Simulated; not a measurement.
**Relaxation: NaTiS2**

The command:

```bash
dft run input.yaml --threads 2 --pin off --max-ram 2560MiB --backend cpu --events-out ev --progress --plain --runs-dir out
```

The input file (plane waves):

```yaml
crystal:
  lattice:
    - [1.721214, 2.981227, 0.0]
    - [-1.721214, 2.981227, 0.0]
    - [-1.721214, 0.993739, 6.807452]
  atoms:
    - { symbol: Ti, position: [0.0, 0.0, 0.0] }
    - { symbol: Na, position: [0.5, 0.0, 0.5] }
    - { symbol: S, position: [0.274, 0.452, 0.822] }
    - { symbol: S, position: [0.726, 0.548, 0.178] }
  symmetry: { tolerance: 0.0003 }
kpoints:
  mp_grid: { grid: [7, 7, 7], shift: [0, 0, 0] }
magnetization:
  spin_polarized: false
scf:
  occupations: { method: fermi_dirac }
  lower_state_search: "off"
hamiltonian:
  pseudopotentials: { kind: paw }
  xc: pbe
basis:
  ecutwfc: 420
  fft_grid_basis: typed
relax:
  max_steps: 80
  cell: { p_target: 20.0 }
  f_tol: 0.03
output:
  forces: true
  stress: true
  eigenvalues: true
  bader: true
  populations: true
  elf: true
  write_potential: true
  volumetric_format: npy
  dos:
    e_range: [-12, 8]
    de: 0.05
    projected: { site_lists: { Na: [Na], S: [S], Ti: [Ti] } }
  write_density: true
checkpoint:
  read: saved_state
```

Origin of the cell: a database entry, scaled a little.

The smearing width isn't typed, so it takes its default of 0.1 eV.

The saved state is a converged single point of the same cell.

Excerpt of the output:

```
Warning: crystal.lattice misses the space group found at crystal.symmetry.tolerance 3.0e-4 in a digit that the deck types, which is why this is a warning: making the lattice exact moves one o […]
Pseudopotentials: kind: paw
Pseudopotential: Ti, paw, valence charge 12, recommended cutoff 420 eV (normal), Ti.paw
Pseudopotential: Na, paw, valence charge 9, recommended cutoff 420 eV (normal), Na.paw
Pseudopotential: S, paw, valence charge 6, recommended cutoff 420 eV (normal), S.paw
Functional definition: PBE
  exchange = pbe_x(kappa = kappa, mu = beta*pi^2/3)
  correlation = pbe_c(beta = beta)
Crystal: 4 atoms, lattice volume = 69.863 Å³
Basis set: ecut = 420 eV, 1367 PW (Γ), exchange–correlation on 48×48×96 points (8 copies of the dense FFT grid, shifted against one another)
Bands: 21, of which v1, the nominal top of the filled ones, is band 17 counted from 1 (16 counted from 0)
[… 10 lines left out …]
Initial density: read from a saved state, or passed on in memory by an earlier SCF of this step, an earlier step, the calling program or the single point that the run made first
Functional: x = pbe(κ = 0.804, μ = 0.219515), c = pbe(β = 0.066725)
SCF iter   1: F=—  HF=-5794.818446 eV  Δρ=9.41e-4  dr2=1.22e-3
SCF iter   2: F=—  HF=-5794.818478 eV  Δρ=3.80e-4  dr2=1.27e-4
SCF iter   3: F=—  HF=-5794.818478 eV  Δρ=2.15e-4  dr2=8.05e-5
SCF iter   4: F=—  HF=-5794.818378 eV  Δρ=6.82e-5  dr2=3.29e-6
SCF iter   5: F=-5794.818378 eV  HF=-5794.818378 eV  Δρ=1.25e-5  dr2=7.61e-8
relax step   1: F+E_penalty+E_count = -5794.818378 eV  Δ(F+E_penalty+E_count) = +0.000e0 eV  max|allowed force component| = 3.574e0 eV/Å  Δτ_max = 0.0000 Å  P = +14.654 GPa  Ω = 69.863 Å³  (5 […]
relax step   2: F+E_penalty+E_count = -5795.366129 eV  Δ(F+E_penalty+E_count) = -5.478e-1 eV  max|allowed force component| = 1.334e0 eV/Å  Δτ_max = 0.1949 Å  P = +13.037 GPa  Ω = 65.031 Å³  e […]
relax step   3: F+E_penalty+E_count = -5794.714707 eV  Δ(F+E_penalty+E_count) = +6.514e-1 eV  max|allowed force component| = 4.221e-1 eV/Å  Δτ_max = 0.1719 Å  P = +24.089 GPa  Ω = 57.552 Å³ […]
relax step   4: F+E_penalty+E_count = -5795.038238 eV  Δ(F+E_penalty+E_count) = -3.235e-1 eV  max|allowed force component| = 8.541e-2 eV/Å  Δτ_max = 0.0391 Å  P = +19.597 GPa  Ω = 59.771 Å³ […]
relax step   5: F+E_penalty+E_count = -5795.008402 eV  Δ(F+E_penalty+E_count) = +2.984e-2 eV  max|allowed force component| = 1.576e-2 eV/Å  Δτ_max = 0.0066 Å  P = +20.019 GPa  Ω = 59.525 Å³ […]
relax step   6: F+E_penalty+E_count = -5795.007339 eV  Δ(F+E_penalty+E_count) = +1.063e-3 eV  max|allowed force component| = 1.589e-2 eV/Å  Δτ_max = 0.0000 Å  P = +20.031 GPa  Ω = 59.525 Å³  stress off target by 4.07e-2 GPa […]
SCF 6 converged in 7 iterations: F = -5795.007339 eV  dr2 = 5.08e-12
basis re-selected at this cell: Δ(F+E_penalty+E_count) = +1.063e-3 eV, ΔP = +0.013 GPa vs the last step (what re-selecting the basis moved, of the pressure what is left beyond the Pulay corre […]
SCF converged after 7 iterations
Free energy (F): -5795.007339 eV
Harris-Foulkes:  -5795.007339 eV  (|F-HF|=1.82e-12)
Internal energy: -5794.934898 eV  (E = F + TS)
E sigma→0 (E₀):  -5794.971118 eV
Entropy (-TS):   -0.072441 eV (-18.110 meV/atom)
Fermi energy:    11.074212 eV
--- Per-component energies (eV) ---
  E_band       = -306.516607
  E_kinetic    = 620.890414
  E_local      = -2269.619944  (includes V_loc(G=0)·N_el)
  E_nonlocal   = 180.066830
  E_hartree    = 868.968148
  E_xc         = -337.350286
  E_vxc        = -355.920346  (∫ρ·V_xc dr)
  E_paw        = -2511.368056  (= ΣΔE_a)
  E_vpaw       = -219.869991  (= ΣTr[D̂ρ^β])
  E_aug_tail   = 0.000114  (compensation charges beyond the density's cutoff)
  E_ewald      = -2346.522118
  E_smearing   = -0.072441  (= −TS)
  Σ components = -5795.007339   (vs F -5795.007339, Δ=0.00e0)
--- Forces (eV/Å), atoms counted from 1 ---
  atom   1  Ti    -0.000000    -0.000000     0.000000
  atom   2  Na     0.000000    -0.000000     0.000000
  atom   3  S      0.000000     0.000000    -0.015886
  atom   4  S      0.000000    -0.000000     0.015886
  max |Σ_I F_I| component: 9.25e-18 eV/Å
--- Stress (GPa, compression-positive) ---
       20.040697      -0.000000      -0.000000
       -0.000000      20.040697       0.000000
       -0.000000       0.000000      20.012964
  P = ⅓ Tr σ = 20.0315 GPa (200.315 kbar)
--- Relaxed structure (5 steps of the walk, 5 accepted, 1 SCFs on fresh bases) ---
  F+E_penalty+E_count = -5795.007339 eV   max|allowed force component| = 1.589e-2 eV/Å   (the final SCF, on the basis selected at the relaxed cell)
  cell:  # Å, volume = 59.5245 Å³
    - [1.657448, 2.870785, 7.028e-7]
    - [-1.657448, 2.870785, 7.028e-7]
    - [-1.657448, 0.956927, 6.254969]
  atoms:
    - { symbol: Ti, position: [0.0, 0.0, 0.0] }
    - { symbol: Na, position: [0.5, -1.110e-16, 0.500000] }
    - { symbol: S, position: [0.257628, 0.484744, 0.772883] }
    - { symbol: S, position: [0.742372, 0.515256, 0.227117] }
--- Löwdin populations: 4 sites ---
  site symbol       q [e]
     0     Ti     11.4081
     1     Na      8.3470
     2      S      6.5301
     3      S      6.5301
  spilling = 0.005593 (of n_electrons = 33.000000)
--- Bader charges: 4 sites ---
  site symbol  charge [e]  shift [e]
     0     Ti      1.6022     0.0008
     1     Na      0.8100     0.0008
     2      S     -1.2061     0.0008
     3      S     -1.2061     0.0008
  estimated error of the sums over rays = 6.5e-4 e
```

The starting structure.

Space group R-3m (No. 166); the run's cell has a = 3.442 Å, b = 3.442 Å, c = 7.092 Å, α = 75.95°, β = 90.00°, γ = 60.00°. Shortest distances: S–Ti 2.33 Å, Na–S 2.96 Å, S–S 3.13 Å, Ti–Ti 3.44 Å, Na–Na 3.44 Å.

After:

Space group R-3m (No. 166); the run's cell has a = 3.315 Å, b = 3.315 Å, c = 6.541 Å, α = 75.32°, β = 90.00°, γ = 60.00°. Shortest distances: S–Ti 2.38 Å, Na–S 2.56 Å, Ti–Ti 3.31 Å, Na–Na 3.31 Å, S–S 3.31 Å.

```yaml
Enthalpy_lowered_by: 369.9 meV/atom
Volume_change: -14.80 %
Final_pressure: 20.03 GPa
Relaxation_steps_listed: 6
```

Caveats: no moments, though an odd count or open d shells may carry them; the k mesh is coarse if the cell is a metal; the relaxation held the start's symmetry, so the end may be a saddle point.

The run took 33 s on 2 threads of Intel(R) Xeon(R) Platinum 8259CL CPU @ 2.50GHz (Skylake/Cascade Lake), on a shared host, peak memory 0.55 GiB, from a saved density.
